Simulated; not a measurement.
## Does relaxation matter for the field gradients of PdS2?

Start: a COD entry, atoms as given.

Space group Pbca (No. 61); a = 5.4600, b = 5.5410, c = 7.5310 Å.

```csv
site,Wyckoff,site symmetry,x,y,z
Pd,4a,-1,0.0000,0.0000,0.0000
S,8c,1,0.1070,0.1120,0.4250
```

One atom of each set is listed.

The numbers come from a DFT calculation (PBE, plane waves and PAW, scalar-relativistic, 420 eV cutoff, Γ-centred 6×6×5 k-points, Fermi–Dirac smearing 0.05 eV).

The largest force at the start is 0.78 eV/Å. Relaxing the ions at fixed cell moves them by 0.073 Å at most (atom 12, S) and 0.059 Å rms.

| site | moved (Å) | first shell before | first shell after | V_zz before (10²¹ V/m²) | η before |
| --- | --- | --- | --- | --- | --- |
| Pd | 0.000 | 4 S at 2.30 Å | 4 S at 2.32–2.33 Å | -7.10 | 0.13 |
| S | 0.073 | 1 S at 2.04 Å, 2 Pd at 2.30 Å | 1 S at 2.10 Å, 2 Pd at 2.32–2.33 Å | 17.44 | 0.62 |

Q: What are V_zz and η after the relaxation?

A: 

| site | V_zz after | η after | change of V_zz |
| --- | --- | --- | --- |
| Pd | -7.64 | 0.21 | -0.54 |
| S | 17.74 | 0.53 | +0.30 |

The largest change of V_zz is on Pd, from -7.10 to -7.64. The whole tensor moves most on S, by 3.04 along its most changed direction. In per cent, |V_zz| changes by +8 on Pd, +2 on S (all sites that start above 2).

With no gap above 0.1 eV, as in a metal, the gradients can converge slowly in k. Without spin–orbit coupling (the program notes it for Pd) the gradients can shift by some per cent, and by up to a factor of two, as the program warns. With these PAW files V_zz is typically within 2 to 3 % of all-electron values, but misses above 10 % occur on Pd. Semilocal functionals make gaps too small and can close them, so the real compound need not be a metal.

Cost: of two timed runs behind this (inputs of 12 atoms), the shorter took 59 s of wall time and the longer 2.5 min, on one thread of Arm Neoverse V2. Launch command: `dft run input.yaml --threads 1 --pin off --max-ram 2560MiB --backend cpu --events-out ev --progress --plain --runs-dir out`. The hosts were shared with other jobs. The program was a development build.
